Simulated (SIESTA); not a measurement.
The system is NdAs.

```
CELL_PARAMETERS angstrom
3.88381 0.00000 0.00000
0.00000 3.88381 0.00000
0.00000 0.00000 3.27663
ATOMIC_POSITIONS crystal
Nd 0.00000 0.00000 0.00000
As 0.50000 0.50000 0.50000
```

The cell comes from a database or a generator and needn't be the stable form of this composition.

| Item | Value |
| --- | --- |
| Program | SIESTA 5.4.2 |
| Task | single point |
| Functional | PBE |
| Potentials or basis | PseudoDojo 0.4 standard with PseudoDojo 3+ lanthanides (4f in the core) (PBE files) |
| Basis | DZP (energy shift 0.003 Ry; two zetas on semicore shells) |
| Grid cutoff | 800 Ry |
| Energy shift | 0.003 Ry |
| k mesh | 7 × 7 × 8 |
| Occupations | fermi-dirac, width 0.05 eV |
| Spin | collinear spin, ferromagnetic start |
| Starting moments | [3.0, 0.0] μB |

On this cell: pressure 0.4 GPa; largest force under 0.003 eV/Å; net moment 0.00 μB per cell; band gap on the k mesh none (metal or under the smearing width).

The same run follows on a disturbed copy (atoms moved at random, drawn with an rms of 0.05 Å):

```xyz
2
Lattice="3.8838 0.0000 0.0000 0.0000 3.8838 0.0000 0.0000 0.0000 3.2766" Properties=species:S:1:pos:R:3 pbc="T T T"
Nd   -0.0478   -0.0179    0.0139
As    1.9739    1.9319    1.6361
```

What does the disturbed cell give?

The energy (extrapolated to zero smearing) moves by +5.2 meV/atom; pressure 0.6 GPa; largest force 0.261 eV/Å; net moment 0.00 μB per cell; band gap on the k mesh none (metal or under the smearing width).

Forces in eV/Å, atoms in the order of the input:
```
Nd   0.259  0.026 -0.004
As  -0.259 -0.027  0.004
```

Stress tensor (GPa, compression positive):
```
-0.37  0.04  0.00
 0.04 -0.25  0.00
 0.00  0.00  2.39
```

Caveats: the magnetic or orbital state may not be the lowest; spin-orbit coupling is left out, which moves the levels of the heavy elements; the 4f electrons are frozen in the core as for a trivalent ion, so they carry no moment and show no levels; the basis of atomic orbitals isn't converged, which shifts pressures, moduli and gaps.

Of two timed runs behind this (PBE single point; inputs of 2 atoms), the shorter needed 6.9 min of wall time and the longer 8.1 min, on one thread of Intel Xeon at 2.7 GHz. Launch command of the longer: `siesta < NdAs.fdf > NdAs.out 2>&1`. The hosts were shared with other jobs.
